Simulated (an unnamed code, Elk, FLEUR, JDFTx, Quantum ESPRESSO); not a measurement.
## Fitting the LDA energy curve of HfC

The structure is cubic, space group Fm-3m (No. 225). The conventional cell has a = 4.650 Å, b = 4.650 Å, c = 4.650 Å, α = 90.00°, β = 90.00°, γ = 90.00°. Hf (site symmetry m-3m) has 6 C at 2.33 Å as nearest neighbours. C (site symmetry m-3m) has 6 Hf at 2.33 Å as nearest neighbours.

The cell was scaled at fixed shape and fractions and run with Quantum ESPRESSO, GBRV 1.5 LDA, cutoff 612 eV; LDA, k mesh 10 × 10 × 10 on the cell of 2 atoms, fermi-dirac occupations of 0.05 eV, no spin polarisation, no spin-orbit coupling. Energies are those that the program minimises, any entropy of the smearing included. For a metal such a mesh isn't converged to the digits shown.

```csv
V (Å³/atom),energy over the lowest row (meV/atom)
11.8140,2.27
12.0654,0.00
12.3167,?
12.5681,20.09
12.8194,40.80
13.0708,67.79
13.3222,100.34
```

Question: Fit the third-order Birch-Murnaghan form, give V0, B0 and B′, and predict the energy left open.

Answer: With y = (V0/V)^(2/3), E = E0 + (9 V0 B0/16) [(y - 1)³ B′ + (y - 1)² (6 - 4y)]. Least squares through the rows shown give V0 = 12.0032 Å³/atom, E0 = -0.26 meV, B0 = 264.6 GPa (1 eV/Å³ = 160.218 GPa) and B′ = 3.99, with a largest miss of 0.03 meV. At V = 12.3167 the form with these constants gives 6.22 meV; the run gave 6.18 meV an atom. Other set-ups at this level, from all their volumes (Å³/atom, GPa): Elk, all-electron APW+lo, large basis: V0 11.958, B0 261.3; FLEUR, all-electron, FLAPW: V0 11.951, B0 261.2; JDFTx, PseudoDojo-SR-LDA-0.4.1-standard: V0 11.872, B0 267.6; the unnamed code, all-electron LAPW, scalar-relativistic: V0 11.957, B0 261.4. Measured volume: 12.5 Å³/atom (a printed reference work), so the fit lies -4.0 % from it. The runs are for a static lattice.

Wall-clock times with 2 atoms in the input, where recorded: LDA equation of state in the unnamed code, 2.9 min on one thread of AMD EPYC 7571. The times give a sense of scale. The hosts were shared, so the times are rough. The unnamed code was a development build. The version of Quantum ESPRESSO was 7.5.
